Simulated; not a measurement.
Input and command of a calculation (plane waves; scalar-relativistic PAW potentials unless the input names others):

```yaml
crystal:
  lattice:
    - [3.1630293283, 1.8261758342, 4.0706618984]
    - [-3.1630293283, 1.8261758342, 4.0706618984]
    - [0.0, -3.6523516683, 4.0706618984]
  atoms:
    - { symbol: Cs, position: [0.0, 0.0, 0.0] }
    - { symbol: I, position: [0.5, 0.5, 0.5] }
    - { symbol: Cl, position: [0.290461272, 0.290461272, 0.290461272] }
    - { symbol: Cl, position: [0.709538728, 0.709538728, 0.709538728] }
basis:
  ecutwfc: "40 Ry/bohr"
kpoints:
  mp_grid: { grid: [6, 6, 6] }
hamiltonian:
  xc: pbe
scf:
  occupations: { method: gaussian, width: 0.02 }
  max_iter: 100
output:
  forces: true
  eigenvalues: true
  stress: true
```

```bash
dft run input.yaml --threads 1 --pin off --max-ram 2560MiB --backend cpu --events-out ev --progress --plain --runs-dir out
```

What will the program do with this input?

The program refuses it, because of a cutoff in the wrong unit (basis.ecutwfc: 420 → "40 Ry/bohr"). With the sound run's settings it is accepted.

Abridged log:
```
Error: YAML parse error: error: line 12 column 12: unknown unit factor `Ry/bohr`
  --> <input>:12:12
   |
10 |     - { symbol: Cl, position: [0.709538728, 0.709538728, 0.709538728] }
11 | basis:
12 |   ecutwfc: "40 Ry/bohr"
   |            ^ unknown unit factor `Ry/bohr`
13 | kpoints:
14 |   mp_grid: { grid: [6, 6, 6] }
   |
```